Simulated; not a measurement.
# CdF2: the effect of functional

Crystal: CdF2.

```
Cd F
1.0
     0.00000    2.69400    2.69400
     2.69400    0.00000    2.69400
     2.69400    2.69400    0.00000
Cd F
1 2
Direct
  0.00000 0.00000 0.00000
  0.75000 0.75000 0.75000
  0.25000 0.25000 0.25000
```

Alike in all runs:

- Program: an electronic-structure code
- Task: band structure
- Potentials or basis: all-electron LAPW, scalar-relativistic
- Basis error allowed: 0.002 eV/atom
- k mesh: 9 × 9 × 9
- Occupations: fermi-dirac, width 0.05 eV
- Spin: no spin polarisation

| functional | cutoff | gap on the mesh (eV) | pressure (GPa) |
| --- | --- | --- | --- |
| LDA | 292 eV (chosen from the basis error) | ? | ? |
| PBEsol | 293 eV (chosen from the basis error) | 2.96 | -0.2 |
| r2SCAN | 293 eV (chosen from the basis error) | 3.83 | 0.0 |

What does the run with functional LDA give?

gap on the mesh 2.82 eV; pressure -5.7 GPa.

Runs at the PBE level aren't shown here.

Wall-clock times with 3 atoms in the input: LDA band structure, 8.1 s; PBEsol band structure, 8.6 s; r2SCAN band structure, 9.6 s. They ran on 2 threads of Arm Neoverse V2. This isn't a like-for-like benchmark. The hosts were shared, and the program was a development build.
